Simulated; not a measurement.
Method: DFT, PBE, PAW with the program's default frozen-core files, scalar-relativistic.

Each compound is held at the geometry listed; prototypes and MP cells needn't be known phases (conventional cell, sites, settings):

TiGa3: I4/mmm, a = 3.79 Å, b = 3.79 Å, c = 8.73 Å, α = 90.00°, β = 90.00°, γ = 90.00°; Ti 2a (0.000 0.000 0.000), Ga 2b (0.500 0.500 0.000), Ga 4d (0.000 0.500 0.250); COD 1522707, reported; 10×10×12 k mesh, smearing 0.08 eV, no spin
TaGa3: I4/mmm, a = 3.80 Å, b = 3.80 Å, c = 8.70 Å, α = 90.00°, β = 90.00°, γ = 90.00°; Ta 2a (0.000 0.000 0.000), Ga 4d (0.000 0.500 0.250), Ga 2b (0.500 0.500 0.000); COD 1522718, reported; 11×11×14 k mesh, smearing 0.03 eV, no spin
ZrGa2: Cmmm, a = 3.99 Å, b = 12.89 Å, c = 4.12 Å, α = 90.00°, β = 90.00°, γ = 90.00°; Zr 4i (0.500 0.851 0.000), Ga 2a (0.000 0.000 0.000), Ga 4j (0.500 0.676 0.500), Ga 2c (0.500 0.000 0.500); COD 1522709, reported; 9×9×8 k mesh, smearing 0.03 eV, no spin

Semilocal functionals give too small gaps and can close them; gaps under 0.4 eV may also close off the mesh.

No spin–orbit coupling, which matters for the heavy atoms here.

**Question.** Order by the Bader charge on Ga, lowest value first.
A. TiGa3 (I4/mmm, site b)
B. TaGa3 (I4/mmm, site b)
C. TiGa3 (I4/mmm, site d)
D. ZrGa2 (Cmmm, site c)

**Answer.** D (-0.45 e), A (-0.42 e), C (-0.33 e), B (-0.26 e).

Time and hardware: 3 timed runs behind this (inputs of 4 to 6 atoms) needed 51 s to 1.9 min of wall time each, on 1 to 2 threads (processor not recorded). The program was a development build.
